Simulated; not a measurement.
**B2Ru (Pmmn)**

Level of theory: DFT PBE, scalar-relativistic, plane waves, PAW.

Cutoff 420 eV; k points 12×8×10 on the computed 6-atom cell (Γ-centred); Gaussian smearing, width 0.10 eV; no spin polarisation.

The structure is relaxed at this level of theory with its symmetry kept. Whether it is the stable form of this composition wasn't checked.

```xyz
6
Lattice="2.8770 0.0000 0.0000 0.0000 4.6521 0.0000 0.0000 0.0000 4.0512" Properties=species:S:1:pos:R:3 pbc="T T T"
B     0.0000    3.7413    1.4732
B     0.0000    0.9108    1.4732
B     1.4385    1.4153    2.5780
B     1.4385    3.2368    2.5780
Ru    0.0000    0.0000    3.4358
Ru    1.4385    2.3261    0.6154
```

- Space group: Pmmn (No. 59)
- Volume per atom: 9.04 Å³
- Formation energy from the elements' standard states (uncorrected): -0.288 eV/atom
- Kohn–Sham band gap: none (metal)
- Density of states at the Fermi level: 1.18 states/eV per cell
- Löwdin character within 0.5 eV of the Fermi level: Ru 4d 61 %, B 2p 35 %
- Bader charges (e): B (4 in the cell) -0.09, Ru (2 in the cell) 0.17

Cost: 1 run of about 1.7 core-minutes, on Arm Neoverse V2 (shared hosts).